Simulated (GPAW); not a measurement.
Write an ASE script for GPAW 26.7.0 that does the following.

```yaml
Task: relaxation of cell and atoms
Functional: PBEsol
Dispersion: D3(BJ)+ATM
Potentials_or_basis: PAW data sets generated in the run's folder for this functional
Cutoff: 800 eV
Basis: pw
k_mesh: 11 × 11 × 11
Occupations: fermi-dirac, width 0.05 eV
Spin: no spin polarisation
Maxiter: 150
Optimizer: BFGS
Fmax: 0.02 eV/Å
Max_steps: 60
Convergence: density=1e-05 forces=0.0001
```

LiH:

```
Li H
1.0
     0.00000    2.03675    2.03675
     2.03675    0.00000    2.03675
     2.03675    2.03675    0.00000
Li H
1 1
Direct
  0.00000 0.00000 0.00000
  0.50000 0.50000 0.50000
```

The input as run:

run.py

```python
from ase import Atoms
from ase.calculators.mixing import SumCalculator
from ase.filters import FrechetCellFilter
from ase.io import write
from ase.optimize import BFGS
from dftd3.ase import DFTD3
from gpaw import GPAW, PW, setup_paths

setup_paths.insert(0, '.')

atoms = Atoms(['Li', 'H'],
              cell=[[0.0, 2.03675, 2.03675],
                    [2.03675, 0.0, 2.03675],
                    [2.03675, 2.03675, 0.0]],
              scaled_positions=[[0.0, 0.0, 0.0],
                                [0.5, 0.5, 0.5]],
              pbc=True)

calc = GPAW(mode=PW(800),
            xc='PBEsol',
            kpts={'size': (11, 11, 11), 'gamma': True},
            occupations={'name': 'fermi-dirac', 'width': 0.05},
            nbands=8,
            convergence={'density': 1e-05, 'forces': 0.0001},
            maxiter=150,
            txt='gpaw.txt')
atoms.calc = SumCalculator([calc, DFTD3(damping='d3bj', params_tweaks=dict(method='pbesol', atm=True))])
opt = BFGS(FrechetCellFilter(atoms), trajectory='relax.traj', logfile='-')
done = opt.run(fmax=0.02, steps=60)
calc.write('gs.gpw')
write('result.traj', atoms)
print('Converged:', done)
print('Cell:', atoms.cell.cellpar().round(4))
print('Volume:', round(atoms.get_volume(), 4))
print(atoms.get_scaled_positions().round(5))
```

Potentials or basis: PAW data sets generated in the run's folder for this functional, pw.

The run is started by

```bash
$ gpaw-setup -f PBEsol H Li
$ OMP_NUM_THREADS=1 python run.py
```

Results of the run:

The relaxed volume is 7.43 Å³/atom. The relaxed cell is a = 2.760 Å, b = 2.760 Å, c = 2.760 Å, α = 60.00°, β = 60.00°, γ = 60.00°, the space group after relaxing (to 0.05 Å) is Fm-3m (No. 225) and the energy gained by relaxing is 14.9 meV/atom. The ionic steps are 4, the pressure after relaxing is 0.0 GPa and the band gap on the k mesh is 2.89 eV, direct. The dispersion energy per atom is -0.134 eV.

Caveat: the data sets keep Ga 3d, Li 1s and Be 1s frozen, and some such compounds lay over 1.5 % in volume off other programs; the real-space grid changes only in steps as the cell moves; an odd mesh through Γ misses points on the zone boundary, where band edges often lie.

It took 29 s on 1 thread of Intel(R) Xeon(R) Platinum 8488C (Sapphire Rapids), on a shared host, peak memory 0.19 GiB.
